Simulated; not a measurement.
Runs of the program on TiTeSe. It takes space group P3m1 (No. 156, trigonal). The conventional cell has a = 3.685 Å, b = 3.685 Å, c = 6.635 Å, α = 90.00°, β = 90.00°, γ = 120.00°. Te (site symmetry 3m) is surrounded by 3 Ti at 2.79 Å. Se (site symmetry 3m) has 3 Ti at 2.54 Å as nearest neighbours. Ti (site symmetry 3m) has 3 Se at 2.54 Å and 3 Te at 2.79 Å as nearest neighbours. The cell comes from a database or a generator and needn't be the stable form of this composition.

| task | level | spin | cutoff (eV) | atoms under strain | points for each segment of the path | gap on the mesh (eV) | pressure (GPa) | largest force (eV/Å) |
| --- | --- | --- | --- | --- | --- | --- | --- | --- |
| phonons | PBEsol | off | 420 | - | - | none | - | - |
| density of states | PBEsol | off | 420 | - | - | none | (a) | 0.10 |
| elastic constants | PBEsol | off | 420 | relaxed | - | none | -2.4 | - |
| band structure | PBEsol | SOC, no magnetisation | 420 | - | 14 | none | -2.6 | 0.10 |

Alike in all rows: potentials or basis built-in PAW; cell as given; k mesh 8 × 8 × 4; smearing fermi-dirac 0.05 eV.

Q: Estimate the missing entries.

A: (a) -2.7.

Caveats: this functional lacks dispersion, which binds the layers, so the pressure and a relaxed spacing across them are unreliable; the PAW data sets come from PBE, with cores solved anew for the run's functional, which leaves a small shift of forces and pressure; elastic constants of metals need much finer meshes, so these are rough (some runs).

A k mesh can miss the band edges, and rows without SOC leave out spin-orbit coupling on Se, Te.

A gap of «none» marks a metal or a gap under the smearing width.

Cost: 4 timed runs behind this took 8.3 s to 3.5 min of wall time each, on 2 threads of Arm Neoverse V2. For example: PBEsol phonon run, 61 s; PBEsol band structure with spin-orbit coupling (3 atoms), 65 s; PBEsol elastic-constant run (3 atoms), 3.5 min. Launch command: `dft run input.yaml --threads 2 --pin off --max-ram 5632MiB --backend cpu --events-out ev --progress --plain --runs-dir out`. This isn't a like-for-like benchmark. The hosts were shared, and the program was a development build.
